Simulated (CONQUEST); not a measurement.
**LaBiSe2O: equation of state with PBEsol**

Crystal: LaBiSe2O.

```xyz
10
Lattice="4.1540 0.0000 0.0000 0.0000 4.1540 0.0000 0.0000 0.0000 14.8437" Properties=species:S:1:pos:R:3 pbc="T T T"
Bi    0.0000    2.0770    5.4527
Bi    2.0770    0.0000    9.3910
La    0.0000    2.0770   13.6315
La    2.0770    0.0000    1.2122
Se    0.0000    2.0770    9.0054
Se    2.0770    0.0000    5.8383
Se    0.0000    2.0770    2.7971
Se    2.0770    0.0000   12.0466
O     2.0770    2.0770    0.0000
O     0.0000    0.0000    0.0000
```

The cell comes from a database or a generator and needn't be the stable form of this composition.

```
Program             : CONQUEST 1.3
Task                : equation of state
Functional          : PBEsol
Potentials or basis : PseudoDojo NC PBEsol, DZP, grid of 48 × 48 × 160 points
k mesh              : 7 × 7 × 2
Occupations         : fermi-dirac, width 0.05 eV
Spin                : no spin polarisation
Solver              : diagonalisation
SCF tolerance       : 1e-06
```

| Quantity | Value |
| --- | --- |
| Equilibrium volume | 25.01 Å³/atom |
| Bulk modulus at fixed shape and positions | 79 GPa |
| Pressure derivative of the bulk modulus | 4.3 |

Energy against volume, from the lowest point:
```
volume (Å³/atom)  energy (meV/atom)
          24.077               9.07
          24.590               1.74
          25.102               0.00
          25.614               3.34
          26.127              11.34
          26.639              23.34
          27.151              39.04
```

All runs of the series together: 38 min on 1 thread of AMD EPYC 9R14 (Zen 4), with other jobs on the host.

Caveat: the DZP basis gives volumes some 2 % larger than converged bases do, and moduli off by several per cent; the cell was scaled at fixed shape and fractional positions, which overstates the stiffness of a crystal with free parameters, most of all of layers and chains; the basis of atomic orbitals isn't converged, which shifts pressures, moduli and gaps.
